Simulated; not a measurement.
# 216-atom supercell of diamond C

Wanted: energy and frontier levels of the defect-free cell (HSE06 and r²SCAN).

All numbers are computed with an electronic-structure code (PAW, plane waves).

**1. The system as built**

216 atoms (216 C); a = 10.661 Å, b = 10.661 Å, c = 10.661 Å, α = 90.00°, β = 90.00°, γ = 90.00°.

Plan of the steps: (2) HSE06 single point at the Γ point alone, on 7 threads; (3) r²SCAN single point at the Γ point alone, on 7 threads.

**2. HSE06 on the given atoms**

in.yaml reads:

```yaml
crystal:
  lattice:
    - [10.661409, 0.000000, 0.000000]
    - [0.000000, 10.661409, 0.000000]
    - [0.000000, 0.000000, 10.661409]
  atoms:
    - { symbol: C, position: [0.000000, 0.000000, 0.000000] }
    - { symbol: C, position: [0.000000, 0.000000, 0.333333] }
    - { symbol: C, position: [0.000000, 0.000000, 0.666667] }
    - { symbol: C, position: [0.000000, 0.333333, 0.000000] }
    # ... 212 atom lines left out here ...
kpoints:
  mp_grid: { grid: [1, 1, 1] }
hamiltonian:
  xc: hse06
scf:
  occupations: { method: fermi_dirac, width: 0.01 }
output:
  forces: true
  eigenvalues: true
  populations: true
  eigenstates: { kpoints: [[0, 0, 0]], e_range: [-6.0, 6.0], localisation: true }
```

**3. r²SCAN single point**

in.yaml: that of step 2 with these lines changed.

```diff
@@ -14,3 +14,3 @@
 hamiltonian:
-  xc: hse06
+  xc: r2scan
 scf:
```

What does the calculation give? Wanted: for each run, top filled to lowest empty; energy.

**Answer**, as computed:

```
 level                    time  top filled to lowest empty (eV)  energy (eV/atom)
 HSE06  17 min (7 CPU threads)                             5.37         -250.8762
r²SCAN    47 s (7 CPU threads)                             4.40         -251.5467
```

**In words.** At the same k points, r²SCAN gives a spacing 0.97 eV smaller than the 5.37 eV of HSE06. Against the measured gap of C216, 5.5 eV (quoted in “Fermi level pinning by defects can explain the large reported carbon 1s binding energy variations in diamond”, 2019, arxiv:1902.02958), the HSE06 5.37 eV is off by -2.5 %. 2 values of this kind are on record in papers (5.47 to 5.5 eV); this one was drawn at random among those near their median. Other levels miss it by -20 % (r²SCAN). The calculated gaps hold no lattice vibrations or excitons. Exact exchange costs time: HSE06 ran about 21 times as long as r²SCAN on the same kind of device. With one k point the spacing samples only the states that fold onto it, so it can exceed the gap over the zone.

**Sources of the measured values.**

“Fermi level pinning by defects can explain the large reported carbon 1s binding energy variations in diamond”, 2019, arxiv:1902.02958 quotes, for a bulk crystal of C216: band gap 5.5 eV.

Wall times with 216 atoms in the input: r2SCAN single point, 47 s; HSE06 single point, 17 min. They ran on 7 threads (processor not recorded). The times give a sense of scale, and aren't a controlled comparison. The program was a development build.
